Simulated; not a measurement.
**Li2O (Fm-3m), tetragonal deformation path**

Method: DFT LDA, scalar-relativistic, plane waves, PAW. Settings: plane waves to 420 eV, k-mesh 10×10×10 (Γ-centred), Gaussian smearing 0.05 eV. No spin polarisation. Energies are free energies at this smearing, counted from the undisturbed cell; pressure is positive in compression.

The starting cell (as given, not relaxed at this level; it stands at -6.6 GPa):

```yaml
crystal:
  lattice:
    - [0.00000, 2.30950, 2.30950]
    - [2.30950, 0.00000, 2.30950]
    - [2.30950, 2.30950, 0.00000]
  atoms:
    - { symbol: Li, position: [0.25000, 0.25000, 0.25000] }
    - { symbol: Li, position: [0.75000, 0.75000, 0.75000] }
    - { symbol: O, position: [0.00000, 0.00000, 0.00000] }
```

At fixed volume and fractional coordinates, lengths along (0.000, 0.000, 1.000) are scaled against those across it; ρ is that ratio over its starting value.

| ρ | ΔE (meV/atom) |
| --- | --- |
| 0.650 | 545.1 |
| 0.707 | 353.7 |
| 0.780 | 184.0 |
| 0.850 | 80.4 |
| 0.920 | 21.8 |
| 0.960 | 5.3 |
| 1.000 | 0.0 |
| 1.050 | 7.9 |
| 1.100 | 30.7 |
| 1.200 | 117.4 |
| 1.300 | 253.4 |
| 1.414 | 461.4 |
| 1.500 | 651.2 |

Predict the pressure (GPa) at each point.

```csv
ρ,pressure (GPa)
0.650,-7.6
0.707,-7.4
0.780,-7.0
0.850,-6.8
0.920,-6.6
0.960,-6.6
1.000,-6.6
1.050,-6.6
1.100,-6.6
1.200,-6.6
1.300,-6.4
1.414,-5.9
1.500,-5.2
```

Cost: 13 of the runs behind this (LDA single point; inputs of 3 atoms) took 0.95 to 2.2 s of wall time each (median 1.7 s), on one thread (processor not recorded). The program was a development build.
